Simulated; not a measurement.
A run of the program is set up as follows.

Contents of input.yaml:

```yaml
crystal:
  lattice:
    - [1.7359040624, 1.0022246777, 6.73926787]
    - [-1.7359040624, 1.0022246777, 6.73926787]
    - [0.0, -2.0044493554, 6.73926787]
  atoms:
    - { symbol: Ta, position: [0.99993793, 0.99993793, 0.99993793] }
    - { symbol: Se, position: [0.58417106, 0.58417106, 0.58417106] }
    - { symbol: Se, position: [0.74889101, 0.74889101, 0.74889101] }
hamiltonian:
  xc: pbe
  pseudopotentials: { kind: paw }
kpoints:
  mp_grid: { grid: [9, 9, 9] }
scf:
  occupations: { method: gaussian, width: 0.021 }
output:
  forces: true
  stress: true
  eigenvalues: true
```

Potentials or basis: built-in PAW.

The run is started by

```sh
$ dft run input.yaml --threads 2 --pin off --max-ram 5632MiB --backend cpu --events-out ev --progress --plain --runs-dir out
```

Q: Predict the largest force.

A: 0.119 eV/Å.

Q: Predict the band gap on the k mesh.

A: None (metal or under the smearing width).

Q: What does it give for the pressure?

A: 0.7 GPa.

Stress tensor (GPa, compression positive):
```
0.44 0.00 0.00
0.00 0.44 0.00
0.00 0.00 1.37
```

Spin-orbit coupling is left out, which matters for the levels of Ta.
